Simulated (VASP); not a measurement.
# TiH2 (I4/mmm) in VASP: further runs

One crystal, TiH2, is run at these levels: BLYP+D3(BJ), PBE+U, PBE; tasks: relaxation of cell and atoms, single point.

All numbers are computed with VASP 6.6.1; they aren't measurements. Logs are shortened: lines on timing, memory, paths and dates and some standing lists are left out, and cuts for length are marked.

## (1) The structure

Symmetry: I4/mmm, No. 139, tetragonal system. The conventional cell has a = 3.193 Å, b = 3.193 Å, c = 4.267 Å, α = 90.00°, β = 90.00°, γ = 90.00°. Ti (site symmetry 4/mmm) has 8 H at 1.92 Å as nearest neighbours. H (site symmetry -4m2) has 4 Ti at 1.92 Å and 2 H at 2.13 Å as nearest neighbours.

## (2) Relaxation of cell and atoms, BLYP+D3(BJ)

File INCAR:

```
SYSTEM = TiH2
PREC = Accurate
ENCUT = 600
EDIFF = 1E-7
ISMEAR = -1
SIGMA = 0.02
LREAL = .False.
LASPH = .True.
NELM = 80
ALGO = Normal
ISIF = 3
LWAVE = .False.
LCHARG = .False.
GGA = B5
ALDAX = 1.0
AGGAX = 1.0
AGGAC = 1.0
ALDAC = 0.0
IVDW = 12
VDW_S6 = 1.0
VDW_S8 = 2.6996
VDW_A1 = 0.4298
VDW_A2 = 4.2359
IBRION = 2
NSW = 60
EDIFFG = -0.01
```

File KPOINTS:

```
Automatic mesh
0
Gamma
  12 12 12
  0 0 0
```

File POSCAR:

```
TiH2
1.0
   -1.5965000000      1.5965000000      2.1335000000
    1.5965000000     -1.5965000000      2.1335000000
    1.5965000000      1.5965000000     -2.1335000000
Ti H
1 2
Direct
    0.0000000000      0.0000000000      0.0000000000
    0.2500000000      0.7500000000      0.5000000000
    0.7500000000      0.2500000000      0.5000000000
```

Potentials or basis: VASP PAW PBE potentials, release 54 (Ti_sv, H).

Started as:

```sh
$ cat potpaw_PBE.54/Ti_sv/POTCAR potpaw_PBE.54/H/POTCAR > POTCAR
$ mpirun -np 1 vasp_std > vasp.out
```

OUTCAR:

```text
SYSTEM = TiH2
   PREC = Accurate
   ENCUT = 600
   EDIFF = 1E-7
   ISMEAR = -1
   LREAL = .False.
   LASPH = .True.
   NELM = 80
   ISIF = 3
   GGA = B5
   IVDW = 12
   IBRION = 2
   NSW = 60
   EDIFFG = -0.01
 IVDW          = 12

 ion  position               nearest neighbor table
   1  0.000  0.000  0.000-
   2  0.250  0.750  0.500-
   3  0.750  0.250  0.500-

  LATTYP: Found a body centered tetragonal cell.
 ALAT       =     3.1930000000
 C/A-ratio  =     1.3363607892

  Lattice vectors:

 A1 = (  -1.5965000000,   1.5965000000,   2.1335000000)
 A2 = (   1.5965000000,  -1.5965000000,   2.1335000000)
 A3 = (   1.5965000000,   1.5965000000,  -2.1335000000)

Analysis of symmetry for initial positions (statically):
=====================================================================
 Subroutine PRICEL returns:
 Original cell was already a primitive cell.

 Routine SETGRP: Setting up the symmetry group for a
 body centered tetragonal supercell.

 Subroutine GETGRP returns: Found 16 space group operations
 (whereof 16 operations were pure point group operations)
 out of a pool of 16 trial point group operations.

The static configuration has the point symmetry D_4h.

Analysis of symmetry for dynamics (positions and initial velocities):
=====================================================================
 Subroutine PRICEL returns:
 Original cell was already a primitive cell.

 Routine SETGRP: Setting up the symmetry group for a
 body centered tetragonal supercell.

 Subroutine GETGRP returns: Found 16 space group operations
 (whereof 16 operations were pure point group operations)
 out of a pool of 16 trial point group operations.

The dynamic configuration has the point symmetry D_4h.

 Subroutine INISYM returns: Found 16 space group operations
 (whereof 16 operations are pure point group operations),
 and found     1 'primitive' translations

----------------------------------------------------------------------------------------

                                     Primitive cell

  volume of cell :      21.7516

  direct lattice vectors                    reciprocal lattice vectors
    -1.596500000  1.596500000  2.133500000     0.000000000  0.313185092  0.234356691
     1.596500000 -1.596500000  2.133500000     0.313185092  0.000000000  0.234356691
     1.596500000  1.596500000 -2.133500000     0.313185092  0.313185092  0.000000000

  length of vectors
     3.106355863  3.106355863  3.106355863     0.391162320  0.391162320  0.442910605

  position of ions in fractional coordinates (direct lattice)
     0.000000000  0.000000000  0.000000000
     0.250000000  0.750000000  0.500000000
     0.750000000  0.250000000  0.500000000

[... 87 lines left out ...]
   PSTRESS=    0.0 pullay stress
   NELECT =      14.0000    total number of electrons
   NUPDOWN=      -1.0000    fix difference up-down
   EMIN   =  10.00;   EMAX   =-10.00  energy-range for DOS
   EFERMI =   0.00;   METHOD = LEGACY
   ISMEAR =    -1;   SIGMA  =   0.02  broadening in eV -4-tet -1-fermi 0-gaus
   EFERMI_NEDOS =   21; number of points for ismear=-14 and -15
   IALGO  =     38    algorithm
   IMIX   =      4    mixing-type and parameters
     AMIX     =   0.40;   BMIX     =  1.00
     AMIX_MAG =   1.60;   BMIX_MAG =  1.00
  volume/ion in A,a.u.               =       7.25        48.93
  Fermi-wavevector in a.u.,A,eV,Ry     =   1.413472  2.671076 27.183139  1.997904
  Thomas-Fermi vector in A             =   2.535114
   LORBIT       =      0    0 simple, 1 ext, 2 COOP (PROOUT), +10 PAW based schemes
   GGA     = B5    functional components
   LHFCALC =     F    Hartree Fock is set to
   AEXX    =    0.0000 exact exchange contribution
   IVDW    =    12    specifies the selected vdW correction
   LEPSILON=     F    determine dielectric tensor
   LRPA    =     F    only Hartree local field effects (RPA)
 conjugate gradient relaxation of ions
 non-spin polarized calculation
  energy-cutoff  :      600.00
  volume of cell :       21.75
 maximum number of plane-waves:       744
 NGX is ok and might be reduce to    28
   NGX = 13   NGY = 13   NGZ = 13

--------------------------------------- Ionic step        1  -------------------------------------------

 number of electron      13.9999998 magnetization

 Free energy of the ion-electron system (eV)
  ---------------------------------------------------
  ext. energy  EPLUGINS =         0.00000000
  ---------------------------------------------------
  free energy    TOTEN  =       -14.89450899 eV

  energy without entropy =      -14.89298486  energy(sigma->0) =      -14.89374692

------------------------ aborting loop because EDIFF is reached ----------------------------------------

 Edisp (eV)   -1.81071

 E8    (eV) :    -1.2810
[... 108 lines left out ...]
  FREE ENERGIE OF THE ION-ELECTRON SYSTEM (eV)
  ---------------------------------------------------
  free  energy   TOTEN  =       -16.7565832766 eV

  energy  without entropy=      -16.7551711428  energy(sigma->0) =      -16.75587721

[... ionic steps 4 to 7 ...]

--------------------------------------- Ionic step        8  -------------------------------------------

 number of electron      14.0000001 magnetization

------------------------ aborting loop because EDIFF is reached ----------------------------------------
[... 77 lines left out ...]
--------------------------------------- Ionic step       10  -------------------------------------------

 number of electron      14.0000002 magnetization

 Free energy of the ion-electron system (eV)
  ---------------------------------------------------
  ext. energy  EPLUGINS =         0.00000000
  ---------------------------------------------------
  free energy    TOTEN  =       -14.79924156 eV

  energy without entropy =      -14.79773585  energy(sigma->0) =      -14.79848870

 E-fermi :   8.9015     XC(G=0): -11.2560

 val. band max:        8.8955704118   @ k =  -0.1667   0.1667   0.1667
 cond. band min:       8.9022610875   @ k =   0.0833   0.0833   0.0000
 fundamental gap:      0.0066906757
 Fermi energy:         8.9014607069

 k-point     1 :       0.0000    0.0000    0.0000
  band No.  band energies     occupation
      1     -48.0672      2.00000
      2     -24.2590      2.00000
      3     -24.2590      2.00000
      4     -24.2391      2.00000
      5      -1.8739      2.00000
      6       8.5170      2.00000
      7       8.5170      2.00000
      8       8.9491      0.16884
      9       9.2225      0.00000
     10      10.1520      0.00000
     11      10.7243      0.00000
[... 309 lines left out ...]
 k-point    24 :      -0.4167    0.1667   -0.0000
  band No.  band energies     occupation
      1     -47.9935      2.00000
      2     -24.6500      2.00000
      3     -24.3737      2.00000
      4     -24.3223      2.00000
      5       1.1136      2.00000
      6       3.7461      2.00000
      7       8.0536      2.00000
      8       9.4800      0.00000
      9      10.8538      0.00000
     10      11.2734      0.00000
     11      14.6800      0.00000

 [... further k-points ...]

------------------------ aborting loop because EDIFF is reached ----------------------------------------

 Edisp (eV)   -1.95806

 E8    (eV) :    -1.3859
[... 26 lines left out ...]
  FREE ENERGIE OF THE ION-ELECTRON SYSTEM (eV)
  ---------------------------------------------------
  free  energy   TOTEN  =       -16.7572969107 eV

  energy  without entropy=      -16.7557911965  energy(sigma->0) =      -16.75654405

 reached required accuracy - stopping structural energy minimisation
```

Wall time 5.1 min (1 thread of Intel Xeon Platinum 8488C (Sapphire Rapids), shared host); peak memory 0.21 GiB.

Results:

| Item | Value |
| --- | --- |
| Free energy | -16.7573 eV |
| Relaxed volume | 6.73 Å³/atom |
| Relaxed cell | a = 3.022 Å, b = 3.022 Å, c = 3.022 Å, α = 117.55°, β = 117.55°, γ = 94.30° |
| Space group after relaxing (to 0.05 Å) | I4/mmm (No. 139) |
| Energy gained by relaxing | 17.4 meV/atom |
| Ionic steps | 10 |
| Pressure after relaxing | 0.0 GPa |
| Band gap on the k mesh | none (metal or under the smearing width) |
| Dispersion energy per atom | -0.653 eV |

Step by step:
```tsv
step	energy change (eV)	largest force (eV/Å)	pressure (GPa)	volume (Å³)
1	0.0000	0.0000	-9.99	21.75
2	-0.0508	0.0000	-1.21	20.36
3	-0.0514	0.0000	-0.01	20.20
4	-0.0513	0.0000	0.20	20.17
5	-0.0515	0.0000	0.22	20.17
6	-0.0519	0.0000	0.23	20.16
7	-0.0520	0.0000	0.25	20.14
8	-0.0521	0.0000	0.25	20.15
9	-0.0520	0.0000	-0.36	20.22
10	-0.0521	0.0000	-0.03	20.18
```

Final structure:
```cif
data_structure
_symmetry_space_group_name_H-M 'P 1'
_symmetry_Int_Tables_number 1
_cell_length_a 3.0222
_cell_length_b 3.0222
_cell_length_c 3.0222
_cell_angle_alpha 117.550
_cell_angle_beta 117.550
_cell_angle_gamma 94.298
_cell_volume 20.18
loop_
_atom_site_label
_atom_site_type_symbol
_atom_site_fract_x
_atom_site_fract_y
_atom_site_fract_z
_atom_site_occupancy
Ti1 Ti 0.00000 0.00000 0.00000 1
H1 H 0.25000 0.75000 0.50000 1
H2 H 0.75000 0.25000 0.50000 1
```

Levels at points of the mesh, in eV from the Fermi level:
| k point | band 4 | band 5 | band 6 | band 7 | band 8 | band 9 | band 10 | band 11 |
| --- | --- | --- | --- | --- | --- | --- | --- | --- |
| (0.00, 0.00, 0.00) | -33.14 | -10.78 | -0.38 | -0.38 | 0.05 | 0.32 | 1.25 | 1.82 |
| (0.50, 0.00, 0.00) | -33.19 | -7.63 | -5.20 | -0.47 | 0.17 | 2.31 | 2.56 | 5.25 |
| (0.50, 0.50, 0.00) | -33.28 | -6.11 | -5.65 | -3.07 | 2.37 | 2.49 | 2.77 | 7.49 |
| (0.50, 0.50, 0.50) | -33.36 | -6.81 | -4.60 | -2.98 | 2.49 | 2.59 | 2.59 | 7.73 |

Caveat: the PAW data sets were made with another functional, which shifts forces and pressure a little; pairwise dispersion overbinds metals, which lowers pressure and volume.

## (3) Single point, PBE+U (volume scaled by 1.04)

File run.py:

```python
from ase.calculators.vasp import Vasp
from ase.dft.bandgap import bandgap
from ase.io import read

atoms = read('POSCAR')
calc = Vasp(
    directory='calc',
    xc='pbe',
    pp='PBE',
    setups='recommended',
    prec='Accurate',
    encut=600,
    ediff=1e-06,
    ismear=-5,
    sigma=0.05,
    lreal=False,
    lasph=True,
    nelm=80,
    algo='Fast',
    isif=2,
    lwave=False,
    lcharg=True,
    lmaxmix=4,
    ldautype=2,
    ldauprint=1,
    lelf=True,
    lvhar=True,
    ldau_luj={'Ti': {'L': 2, 'U': 3.5, 'J': 0.5}},
    kpts=[12, 12, 12],
    gamma=True,
    nbands=31,
)
atoms.calc = calc

print('energy (eV):', atoms.get_potential_energy())
print('free energy (eV):', atoms.get_potential_energy(force_consistent=True))
print('forces (eV/A):')
print(atoms.get_forces())
print('stress (eV/A^3, Voigt):', atoms.get_stress())
print('Fermi level (eV):', calc.get_fermi_level())
gap, top, bottom = bandgap(calc)
print('band gap (eV):', gap, 'from (spin, k, band)', top, 'to', bottom)
```

File POSCAR:

```
TiH2
1.0
   -1.6175089882      1.6175089882      2.1615755881
    1.6175089882     -1.6175089882      2.1615755881
    1.6175089882      1.6175089882     -2.1615755881
Ti H
1 2
Direct
    0.0000000000      0.0000000000      0.0000000000
    0.2500000000      0.7500000000      0.5000000000
    0.7500000000      0.2500000000      0.5000000000
```

Potentials or basis: VASP PAW PBE potentials, release 64 (Ti_sv, H).

Started as:

```sh
$ python run.py
```

It took 2.3 min on 1 thread of Intel Xeon Platinum 8488C (Sapphire Rapids), shared host; peak memory 0.24 GiB.

Results (log left out):

- Free energy: -13.7504 eV
- Pressure: -1.2 GPa
- Band gap on the k mesh: none (metal or under the smearing width)

Stress tensor (GPa, compression positive):
```
-0.15  0.00  0.00
 0.00 -0.15  0.00
 0.00  0.00 -3.36
```

Levels at points of the mesh, in eV from the Fermi level:
```tsv
k point	band 3	band 4	band 5	band 6	band 7	band 8	band 9	band 10	band 11	band 12
(0.00, 0.00, 0.00)	-34.32	-34.32	-10.77	-0.33	-0.33	0.07	0.11	1.05	1.64	13.40
(0.50, 0.00, 0.00)	-34.37	-34.36	-7.40	-5.60	-0.44	0.13	2.19	2.19	4.42	6.28
(0.50, 0.50, 0.00)	-34.45	-34.40	-5.91	-5.75	-3.13	2.24	2.35	2.43	6.10	6.97
(0.50, 0.50, 0.50)	-34.44	-34.44	-6.18	-5.17	-2.94	2.08	2.31	2.31	6.35	6.35
```

Eigenvalues of the final occupation matrices:
```
    site  spin  trace               eigenvalues
site 1 d     1   0.94  0.13 0.18 0.19 0.19 0.26
site 1 d     2   0.94  0.13 0.18 0.19 0.19 0.26
```

Caveat: U without spin polarisation on a metal has little footing; the U is typed as a test and isn't derived for this compound; tetrahedron occupations give inexact forces and stress in metals.

## (4) Single point, PBE

File INCAR:

```
SYSTEM = TiH2
PREC = Accurate
ENCUT = 520
EDIFF = 1E-6
ISMEAR = 0
SIGMA = 0.02
LREAL = .False.
LASPH = .True.
NELM = 60
ALGO = Normal
ISIF = 2
LWAVE = .False.
LCHARG = .False.
GGA = PE
NBANDS = 14
```

File KPOINTS:

```
regular mesh
0
Gamma
  12 12 12
  0 0 0
```

File POSCAR:

```
TiH2
1.0
   -1.5965000000      1.5965000000      2.1335000000
    1.5965000000     -1.5965000000      2.1335000000
    1.5965000000      1.5965000000     -2.1335000000
Ti H
1 2
Direct
    0.0000000000      0.0000000000      0.0000000000
    0.2500000000      0.7500000000      0.5000000000
    0.7500000000      0.2500000000      0.5000000000
```

Started as:

```sh
$ cat potpaw_PBE.64/Ti_sv/POTCAR potpaw_PBE.64/H/POTCAR > POTCAR
$ mpirun -np 1 vasp_std > vasp.out
```

Wall time 33 s (1 thread of Intel Xeon Platinum 8488C (Sapphire Rapids), shared host); peak memory 0.17 GiB.

It converged, with:

* Free energy: -16.0792 eV
* Pressure: -1.1 GPa
* Band gap on the k mesh: none (metal or under the smearing width)

Stress tensor (GPa, compression positive):
```
-0.89  0.00  0.00
 0.00 -0.89  0.00
 0.00  0.00 -1.41
```

Levels at points of the mesh, in eV from the Fermi level:
| k point | band 3 | band 4 | band 5 | band 6 | band 7 | band 8 | band 9 | band 10 | band 11 | band 12 |
| --- | --- | --- | --- | --- | --- | --- | --- | --- | --- | --- |
| (0.00, 0.00, 0.00) | -33.34 | -33.32 | -10.50 | -0.33 | -0.33 | -0.05 | 0.53 | 1.27 | 1.68 | 14.16 |
| (0.50, 0.00, 0.00) | -33.40 | -33.36 | -7.27 | -5.16 | -0.36 | 0.08 | 2.18 | 2.36 | 4.75 | 6.85 |
| (0.50, 0.50, 0.00) | -33.45 | -33.44 | -5.73 | -5.47 | -2.99 | 2.23 | 2.36 | 2.54 | 6.80 | 7.70 |
| (0.50, 0.50, 0.50) | -33.49 | -33.49 | -6.24 | -4.70 | -2.91 | 2.35 | 2.41 | 2.41 | 7.12 | 7.12 |

## (5) Single point, PBE

File run.py:

```python
from ase import Atoms
from ase.calculators.vasp import Vasp
from ase.dft.bandgap import bandgap

atoms = Atoms(
    ['Ti', 'H', 'H'],
    cell=[[-1.5965, 1.5965, 2.1335], [1.5965, -1.5965, 2.1335], [1.5965, 1.5965, -2.1335]],
    scaled_positions=[[0.0, 0.0, 0.0], [0.25, 0.75, 0.5], [0.75, 0.25, 0.5]],
    pbc=True,
)
calc = Vasp(
    directory='calc',
    xc='pbe',
    pp='PBE',
    setups='recommended',
    prec='Accurate',
    encut=520,
    ediff=1e-07,
    ismear=0,
    sigma=0.02,
    lreal=False,
    lasph=True,
    nelm=100,
    algo='Fast',
    isif=2,
    lwave=False,
    lcharg=False,
    kpts=[12, 12, 12],
    gamma=True,
    nbands=14,
)
atoms.calc = calc

print('energy (eV):', atoms.get_potential_energy())
print('free energy (eV):', atoms.get_potential_energy(force_consistent=True))
print('forces (eV/A):')
print(atoms.get_forces())
print('stress (eV/A^3, Voigt):', atoms.get_stress())
print('Fermi level (eV):', calc.get_fermi_level())
gap, top, bottom = bandgap(calc)
print('band gap (eV):', gap, 'from (spin, k, band)', top, 'to', bottom)
```

Started as:

```sh
$ python run.py
```

Wall time 66 s (1 thread of Intel Xeon Platinum 8488C (Sapphire Rapids), shared host); peak memory 0.17 GiB.

The run converged. Its results:

| Item | Value |
| --- | --- |
| Free energy | -16.0792 eV |
| Pressure | -1.1 GPa |
| Band gap on the k mesh | none (metal or under the smearing width) |

Stress tensor (GPa, compression positive):
```
-0.92  0.00  0.00
 0.00 -0.92  0.00
 0.00  0.00 -1.45
```

Levels at points of the mesh, in eV from the Fermi level:
```tsv
k point	band 5	band 6	band 7	band 8	band 9	band 10
(0.00, 0.00, 0.00)	-10.50	-0.33	-0.33	-0.05	0.53	1.27
(0.50, 0.00, 0.00)	-7.27	-5.16	-0.36	0.08	2.18	2.36
(0.50, 0.50, 0.00)	-5.73	-5.47	-2.99	2.23	2.36	2.54
(0.50, 0.50, 0.50)	-6.24	-4.70	-2.91	2.35	2.41	2.41
```

## (6) Overview

| task | level | potentials or basis | U | cell | cutoff (eV) | smearing | LDAUTYPE | hund's J | other keys | gap on the mesh (eV) | pressure (GPa) |
| --- | --- | --- | --- | --- | --- | --- | --- | --- | --- | --- | --- |
| relaxation of cell and atoms | BLYP+D3(BJ) | VASP PAW PBE potentials, release 54 (Ti_sv, H) | - | relaxed | 600 | fermi-dirac 0.02 eV | - | - | - | none | 0.0 |
| single point | PBE+U | VASP PAW PBE potentials, release 64 (Ti_sv, H) | Ti d U = 3.5 eV, J = 0.5 eV | volume scaled by 1.04 | 600 | tetrahedron | 2 | 0.5 | ENCUT = 600; NBANDS = 31 | none | -1.2 |
| single point | PBE | VASP PAW PBE potentials, release 64 (Ti_sv, H) | - | as given | 520 | gaussian 0.02 eV | - | - | - | none | -1.1 |

Alike in all rows: no spin polarisation; k mesh 12 × 12 × 12.

Caveats: the PAW data sets were made with another functional, which shifts forces and pressure a little (some runs); pairwise dispersion overbinds metals, which lowers pressure and volume (some runs); U without spin polarisation on a metal has little footing (some runs); the U is typed as a test and isn't derived for this compound (some runs); tetrahedron occupations give inexact forces and stress in metals (some runs).

Total energies depend on the potentials used, so only differences within one code and one set of settings carry meaning.
